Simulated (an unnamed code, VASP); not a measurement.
# FePt3 (Isoferroplatinum) in VASP and in the unnamed code

Contents of INCAR:

```
ALGO = Normal ; EDIFF = 1E-7
ENCUT = 520 ; GGA = PE
ISIF = 2 ; ISMEAR = -1
ISPIN = 2 ; LASPH = True
LCHARG = False ; LMAXMIX = 4
LORBIT = 11 ; LREAL = False
LWAVE = False ; MAGMOM = 0 0 0 3
NBANDS = 31 ; NELM = 120
PREC = Accurate ; SIGMA = 0.05
```

Contents of KPOINTS:

```
k-points
0
Gamma
  7 7 7
```

POSCAR

```
FePt3
1.0
    3.9397839458      0.0000000000      0.0000000000
    0.0000000000      3.9397839458      0.0000000000
    0.0000000000      0.0000000000      3.9397839458
Pt Fe
3 1
Direct
    0.5000000000      0.5000000000      0.0000000000
    0.5000000000      0.0000000000      0.5000000000
    0.0000000000      0.5000000000      0.5000000000
    0.0000000000      0.0000000000      0.0000000000
```

input.yaml

```yaml
crystal:
  lattice:
    - [3.9397839458, 0.0, 0.0]
    - [0.0, 3.9397839458, 0.0]
    - [0.0, 0.0, 3.9397839458]
  atoms:
    - { symbol: Pt, position: [0.5, 0.5, 0.0] }
    - { symbol: Pt, position: [0.5, 0.0, 0.5] }
    - { symbol: Pt, position: [0.0, 0.5, 0.5] }
    - { symbol: Fe, position: [0.0, 0.0, 0.0], spin: 3.0 }
hamiltonian:
  xc: pbe
  pseudopotentials: { kind: paw }
magnetization:
  spin_polarized: true
kpoints:
  mp_grid: { grid: [7, 7, 7] }
scf:
  occupations: { method: fermi_dirac, width: 0.05 }
output:
  forces: true
  stress: true
  eigenvalues: true
  write_density: true
  write_potential: true
  elf: true
  volumetric_format: npy
```

Change from the starting cell: volume scaled by 1.06.

Alike in both runs: task single point; functional PBE; k mesh 7 × 7 × 7; occupations fermi-dirac, width 0.05 eV; collinear spin, ferromagnetic start.

```csv
,VASP,unnamed code
version,VASP 6.6.1,unnamed code
potentials or method,"VASP PAW PBE potentials, release 64 (Pt, Fe)",unnamed-code PAW
plane-wave cutoff (eV),520,420
valence electrons in the cell,38,70
```

|  | VASP | unnamed code | unnamed code less VASP |
| --- | --- | --- | --- |
| gap on the k mesh at the Fermi level (eV) | none | none | - |
| pressure (GPa) | -4.7 | -4.2 | +0.52 |
| net moment per atom (μB) | 1.11 | 1.12 | +0.011 |
| size of the moment on the site where the two differ most (μB) | 3.29 | 3.35 | +0.059 |

Site moments also hang on the region over which each program counts them. A gap of «none» marks a metal or a gap that the smearing closes. The functional is the same, so the differences come from potentials, cutoffs and numerics. The two sets of potentials don't hold the same shells in valence.

Spin-orbit coupling is left out, which matters for the levels of Pt.

Run times:

|  | VASP | unnamed code |
| --- | --- | --- |
| wall time | not given | 7.9 s |
| run on | 1 core | 1 thread |
| processor | AMD EPYC 7R43 (Zen 3) | Intel Xeon at 2.3 GHz |
| launch command | `mpirun -np 1 vasp_std > vasp.out` | `dft run input.yaml --threads 1 --pin off --max-ram 3584MiB --backend cpu --events-out ev --progress --plain --runs-dir out` |

Each run was timed once on a shared host, so it is rough. A time includes anything else that the run computed. The unnamed code was a development build.
